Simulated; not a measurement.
Runs of the program on HfO2. The structure is cubic, space group Fm-3m (No. 225). The conventional cell has a = 5.115 Å, b = 5.115 Å, c = 5.115 Å, α = 90.00°, β = 90.00°, γ = 90.00°. Hf (site symmetry m-3m) is surrounded by 8 O at 2.21 Å. Around O (site symmetry -43m) lie 4 Hf at 2.21 Å. Measurements of this composition are mostly on another form, of space group No. 14.

| task | level | potentials or basis | U | cell | k mesh | cutoff (eV) | smearing | empty bands summed for spectra up to | optics k mesh | broadening | start of the occupations | double counting | basis error allowed | mesh quality | gap on the mesh (eV) | pressure (GPa) |
| --- | --- | --- | --- | --- | --- | --- | --- | --- | --- | --- | --- | --- | --- | --- | --- | --- |
| optical spectrum | PBE-LDA | all-electron PAW datasets made for the crystal | - | volume scaled by 0.8 | 9 × 9 × 9 | 560 | fixed | 18 eV | 9 × 9 × 9 | 0.2 eV | - | - | - | not flagged | 4.46 | - |
| single point | PBE | all-electron LAPW, scalar-relativistic | - | as given | 5 × 5 × 5 | 327 | fermi-dirac 0.03 eV | - | - | - | - | - | 0.003 eV/atom | coarse | 4.01 | (b) |
| relaxation of the atoms | r2SCAN+D3(BJ)+ATM+U | all-electron LAPW, non-relativistic | Hf d U = 1 eV | atoms relaxed from: atoms moved at random, drawn with an rms of 0.05 Å | 5 × 5 × 5 | - | fermi-dirac 0.1 eV | - | - | - | auto | fll | 0.001 eV/atom | coarse | 4.21 | 0.3 |
| atomic charges | revPBE+U | all-electron LAPW, point nuclei | Hf d U = 4 eV | volume scaled by 0.88 | 9 × 9 × 9 | 409 | fixed | - | - | - | auto | fll | 0.001 eV/atom | not flagged | 4.93 | (a) |

Alike in all rows: no spin polarisation.

Q: Estimate the missing entries.

A: (a) 48.4; (b) -2.5.

Caveats: some runs use coarse meshes; spin-orbit coupling is left out, which moves the levels of the heavy elements; an odd mesh through Γ misses points on the zone boundary, where band edges often lie; U is the effective U less J, on atomic orbitals that reach past the spheres (some runs); local fields and the highest empty bands are left out, which lowers the real part by some percent in wide-gap crystals (some runs); the program warned that the printed levels may be off, so bands, gaps and densities of states are rough (some runs); spectra need much finer meshes, so this one isn't converged (some runs); independent-particle spectra lack excitons (some runs).

A k mesh can miss the band edges, and the runs leave out spin-orbit coupling on Hf.

The runs don't all hold the same shells in valence.

Cost: 4 timed runs behind this (inputs of 3 atoms) took 6 s to 4.1 min of wall time each, on 2 threads of Arm Neoverse N1. Of these: PBE single point, 6 s. Launch command: `dft run input.yaml --threads 2 --pin off --max-ram 6144MiB --backend cpu --events-out ev --progress --plain --runs-dir out`. The hosts were shared with other jobs. The program was a development build.
